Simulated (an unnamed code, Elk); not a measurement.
## Density of states of CuI

Space group P6_3mc (No. 186). a = 4.310 Å, b = 4.310 Å, c = 7.090 Å, α = 90.00°, β = 90.00°, γ = 120.00°
```json
{"atom": "Cu", "site": "2b", "symmetry": "3m.", "x": "0.3333", "y": "0.6667", "z": "0.0000"}
{"atom": "I", "site": "2b", "symmetry": "3m.", "x": "0.3333", "y": "0.6667", "z": "0.3850"}
```

The runs use the primitive cell with vectors (4.310, 0.000, 0.000), (-2.155, 3.733, 0.000), (0.000, 0.000, 7.090) Å, to which the k mesh refers.

Symmetry: P6_3mc, No. 186, hexagonal system. The conventional cell has a = 4.310 Å, b = 4.310 Å, c = 7.090 Å, α = 90.00°, β = 90.00°, γ = 120.00°. Cu (site symmetry 3m) has 4 I at 2.62 to 2.73 Å as nearest neighbours. Around I (site symmetry 3m) lie 4 Cu at 2.62 to 2.73 Å.

The cell is COD entry 9008867, as deposited and not checked against the literature; nothing was relaxed.

No spin–orbit coupling, which matters for the heavy atoms here.

All numbers below come from DFT, PBE, all-electron APW+lo, Dirac cores, scalar-relativistic bands in Elk 11.2.3 with local patches.

Sampling and basis: a Γ-centred 9×9×5 k mesh, Fermi–Dirac smearing of 0.0544 eV, R·Kmax = 8 on the mean sphere radius, lmax = 10, no spin polarisation; the unnamed code's LAPW agrees with Elk's plain run of this crystal within 0.15 eV in the gap (where the two part, Elk's levels and gaps are left out).

States per eV and cell, averaged over 0.6 eV, from -6.1 to 5.9 eV, with energies (bin centres) from the valence-band top; empty bins are left out. The partial columns, the largest 5 alone, are parts inside the muffin-tin spheres by angular momentum, or the part between the spheres (interstitial), summed over atoms of an element.

| E (eV) | total | Cu d | interstitial | I p | Cu s | Cu p |
| --- | --- | --- | --- | --- | --- | --- |
| -5.9 | 0.08 | 0.00 | 0.04 | 0.03 | 0.01 | 0.00 |
| -5.3 | 3.94 | 0.11 | 1.98 | 1.34 | 0.44 | 0.04 |
| -4.7 | 2.59 | 0.17 | 1.24 | 0.90 | 0.22 | 0.03 |
| -4.2 | 4.98 | 0.75 | 2.07 | 1.92 | 0.06 | 0.15 |
| -3.6 | 8.85 | 2.22 | 3.05 | 3.33 | 0.03 | 0.20 |
| -3.0 | 0.32 | 0.10 | 0.10 | 0.12 | 0.00 | 0.01 |
| -1.8 | 16.97 | 15.22 | 1.49 | 0.07 | 0.05 | 0.02 |
| -1.3 | 10.93 | 8.84 | 1.25 | 0.59 | 0.06 | 0.10 |
| -0.7 | 5.84 | 3.94 | 0.89 | 0.85 | 0.02 | 0.10 |
| -0.1 | 0.85 | 0.52 | 0.13 | 0.18 | 0.00 | 0.01 |
| 1.6 | 0.07 | 0.00 | 0.04 | 0.01 | 0.01 | 0.00 |
| 2.2 | 0.63 | 0.02 | 0.34 | 0.06 | 0.12 | 0.01 |
| 2.8 | 3.22 | 0.12 | 1.77 | 0.29 | 0.59 | 0.10 |
| 3.4 | 2.57 | 0.11 | 1.40 | 0.29 | 0.47 | 0.07 |
| 3.9 | 1.61 | 0.08 | 1.00 | 0.16 | 0.15 | 0.09 |
| 4.5 | 3.86 | 0.17 | 2.52 | 0.34 | 0.20 | 0.29 |
| 5.1 | 2.55 | 0.09 | 1.69 | 0.20 | 0.06 | 0.27 |
| 5.7 | 3.55 | 0.12 | 2.36 | 0.27 | 0.06 | 0.38 |

Task: Which of the resolved shells contributes most in the top eV of the valence band?

Result: Cu d, with 67 % of all states there; I p follows with 15 %.

Task: Where is the centre of the filled Cu d states between -14 eV and the top of the filled states?

Result: -1.74 eV from the valence-band top.

Wall times with 4 atoms in the input: unnamed code, 6.3 min on one thread (processor not recorded). Time covers all that its run computed. Some hosts were shared, and the unnamed code was a development build.
